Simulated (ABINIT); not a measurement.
Mo2C:

```
Mo C
1.0
     3.05605    0.00000    0.00000
    -1.52802    2.64662    0.00000
     0.00000    0.00000    4.63896
Mo C
2 1
Direct
  0.66667 0.33333 0.75023
  0.33333 0.66667 0.24977
  0.00000 0.00000 0.50000
```

The cell comes from a database or a generator and needn't be the stable form of this composition.

| Quantity | Value |
| --- | --- |
| Program | ABINIT 10.8.3 (patched build) |
| Task | relaxation of cell and atoms |
| Functional | LDA |
| Potentials or basis | PseudoDojo NC SR LDA v0.4.1 standard |
| Cutoff | 1116 eV |
| k mesh | 8 × 8 × 4 |
| Occupations | fermi-dirac, width 0.05 eV |
| Spin | no spin polarisation |

At the start: pressure -10.0 GPa; volume 12.51 Å³/atom.

Problem. How do energy, volume and symmetry change on relaxing?

Solution. Over 7 steps the energy falls by 12.9 meV/atom and the volume is 12.11 Å³/atom (-3.2 %); space group P-3m1 (No. 164, to 0.05 Å).

The path:
```
step  energy change (eV)  largest force (eV/Å)  pressure (GPa)  volume (Å³)
   1              0.0000                0.3102           -9.98        37.52
   2             -0.0379                0.1152           -0.15        36.39
   3             -0.0384                0.0825           -0.03        36.36
   4             -0.0388                0.0009            0.00        36.33
   5             -0.0388                0.0019            0.00        36.33
   6             -0.0388                0.0015            0.00        36.33
   7             -0.0388                0.0004            0.00        36.33
```

Final structure:
```xyz
3
Lattice="3.0294 0.0000 0.0000 -1.5147 2.6235 0.0000 0.0000 0.0000 4.5714" Properties=species:S:1:pos:R:3 pbc="T T T"
Mo    1.5147    0.8745    3.4301
Mo    0.0000    1.7490    1.1413
C     0.0000    0.0000    2.2857
```

Time and hardware: the LDA cell relaxation behind this (3 atoms in its input) took 2.5 min of wall time on 4 MPI ranks of AMD EPYC 7R43 (Zen 3). The command was `mpirun --bind-to none -np 4 abinit run.abi > log 2>&1`. The host was shared with other jobs, which can slow a run.
